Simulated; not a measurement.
Runs of the program on TiPd. Symmetry: Pm-3m, No. 221, cubic system. Conventional cell: a = 3.180 Å, b = 3.180 Å, c = 3.180 Å, α = 90.00°, β = 90.00°, γ = 90.00°. Pd (site symmetry m-3m) is surrounded by 8 Ti at 2.75 Å. Ti (site symmetry m-3m) has 8 Pd at 2.75 Å as nearest neighbours.

```tsv
task	level	U	cell	cutoff (eV)	smearing	gap on the mesh (eV)	pressure (GPa)	relaxed volume (Å³/atom)
relaxation of cell and atoms	BLYP+D3(BJ)	-	relaxed	-	fermi-dirac 0.05 eV	-	0.0	15.08
density of states	RPBE+U	Pd d U = 5 eV, Ti d U = 6 eV	as given	254	gaussian 0.01 eV	none	(b)	-
relaxation of cell and atoms	RPBE	-	relaxed	-	fermi-dirac 0.05 eV	-	0.0	16.44
band structure	r2SCAN	-	as given	253	fermi-dirac 0.05 eV	-	-3.5	-
relaxation of cell and atoms	LDA	-	relaxed	-	fermi-dirac 0.05 eV	-	0.0	(c)
relaxation of cell and atoms	PBEsol	-	relaxed	-	fermi-dirac 0.05 eV	-	0.0	(a)
single point	PBE	-	as given	253	gaussian 0.02 eV	none	-0.4	-
band structure	revPBE	-	as given	254	fermi-dirac 0.05 eV	-	2.2	-
```

Alike in all rows: potentials or basis all-electron LAPW, scalar-relativistic; no spin polarisation; k mesh 8 × 8 × 8; basis error allowed 0.001 eV/atom.

Q: Estimate the missing entries.

A: (a) 15.38; (b) 14.8; (c) 14.94.

Caveats: U is the effective U less J, on atomic orbitals that reach past the spheres (some runs); U without spin polarisation on a metal has little footing (some runs); the U is typed as a test and isn't derived for this compound (some runs).

A k mesh can miss the band edges, and the runs leave out spin-orbit coupling on Pd.

A gap of «none» marks a metal or a gap under the smearing width.

Run times: 8 timed runs behind this (inputs of 2 atoms) took 8 to 41 s of wall time each (median 16 s), on one thread of various Arm Neoverse and Intel Xeon processors. For example: revPBE band structure, 8.2 s; r2SCAN band structure, 11 s; PBE single point, 12 s; RPBE cell relaxation, 23 s; PBEsol cell relaxation, 27 s; BLYP+D3(BJ) cell relaxation, 41 s. This isn't a like-for-like benchmark. The hosts were shared, and the program was a development build.
